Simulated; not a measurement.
# ScPt: a hydrostatic pressure series

The task here is to estimate one member of a computed series from the others.

Computed with an electronic-structure code (DFT PBE, scalar-relativistic, plane waves, PAW, unless a step's input says otherwise).

1 further run of the same task is left out (set aside as unsound or not needed).

## The system as given

Symmetry: Pm-3m, No. 221, cubic system. Conventional cell: a = 3.303 Å, b = 3.303 Å, c = 3.303 Å, α = 90.00°, β = 90.00°, γ = 90.00°. Around Sc (site symmetry m-3m) lie 8 Pt at 2.86 Å. Pt (site symmetry m-3m) is surrounded by 8 Sc at 2.86 Å.

As a file:

```
Sc Pt
1.0
     3.30341    0.00000    0.00000
     0.00000    3.30341    0.00000
     0.00000    0.00000    3.30341
Sc Pt
1 1
Direct
  0.50000 0.50000 0.50000
  0.00000 0.00000 0.00000
```

This cell was relaxed beforehand with the same method: volume 18.02 Å³/atom, gap on the mesh none (metal).

Set-up of the first run:

input.yaml reads:

```yaml
crystal:
  lattice:
    - [3.3141154723, 0.0, 0.0]
    - [0.0, 3.3141154723, 0.0]
    - [0.0, 0.0, 3.3141154723]
  atoms:
    - { symbol: Sc, position: [0.5, 0.5, 0.5] }
    - { symbol: Pt, position: [0.0, 0.0, 0.0] }
basis:
  ecutwfc: 420
kpoints:
  mp_grid: { grid: [14, 14, 14] }
hamiltonian:
  xc: pbe
scf:
  occupations: { method: gaussian, width: 0.1 }
output:
  forces: true
  stress: true
  eigenvalues: true
relax:
  adjacent_minimum: "off"
  f_tol: 0.008
  max_steps: 50
  cell: { stress_tol: 0.08, p_target: -1.0 }
```

Steps of the session up to this table: Relaxing at -1 GPa; 1 GPa; Relaxing at 4 GPa; Relaxing at 12 GPa; Relaxing at 25 GPa; 50 GPa; 90 GPa.

One table of the session follows, with a row left open; its other results are not shown here.

Lengths are those of the vectors of the cell that was run:

| P (GPa) | V (Å³/atom) | a (Å) | b (Å) | c (Å) | ΔH (eV/atom) |
| --- | --- | --- | --- | --- | --- |
| -1 | 18.16 | 3.311 | 3.311 | 3.311 | -0.113 |
| 0 | 18.02 | 3.303 | 3.303 | 3.303 | 0.000 |
| 1 | 17.90 | 3.296 | 3.296 | 3.296 | 0.112 |
| 4 | 17.53 | 3.273 | 3.273 | 3.273 | 0.444 |
| 12 | 16.74 | 3.223 | 3.223 | 3.223 | 1.299 |
| 25 | 15.74 | 3.158 | 3.158 | 3.158 | 2.614 |
| 50 | ? | ? | ? | ? | ? |
| 90 | 13.00 | 2.963 | 2.963 | 2.963 | 8.370 |

Q: Estimate the row for P (GPa) = 50 from the others.

Worked estimate for «V (Å³/atom)». A straight line through the neighbours (25, 15.74) and (90, 13.00) gives 15.74 + (13.00 − 15.74) × (50 − 25) / (90 − 25) = 14.69; a parabola fitted to 3 rows on both sides gives 14.24.

As computed: V (Å³/atom): 14.41; a (Å): 3.066; b (Å): 3.066; c (Å): 3.066; ΔH (eV/atom): 4.960. In «V (Å³/atom)» the line misses by +0.28 and the parabola by -0.17.

ΔH is E + PV over the energy at zero pressure; a, b and c are the vectors of the computed cell. 

Timing: 8 timed runs behind this (inputs of 2 atoms) took 6 to 32 s of wall time each (median 11 s), on one thread of Intel Xeon Platinum 8375C (Ice Lake), where recorded. Among them: PBE cell relaxation, 32 s. Launch command of the longest: `dft run input.yaml --threads 1 --pin off --max-ram 2560MiB --backend cpu --events-out ev --progress --plain --runs-dir out`. Some hosts were shared with other jobs. The program was a development build.
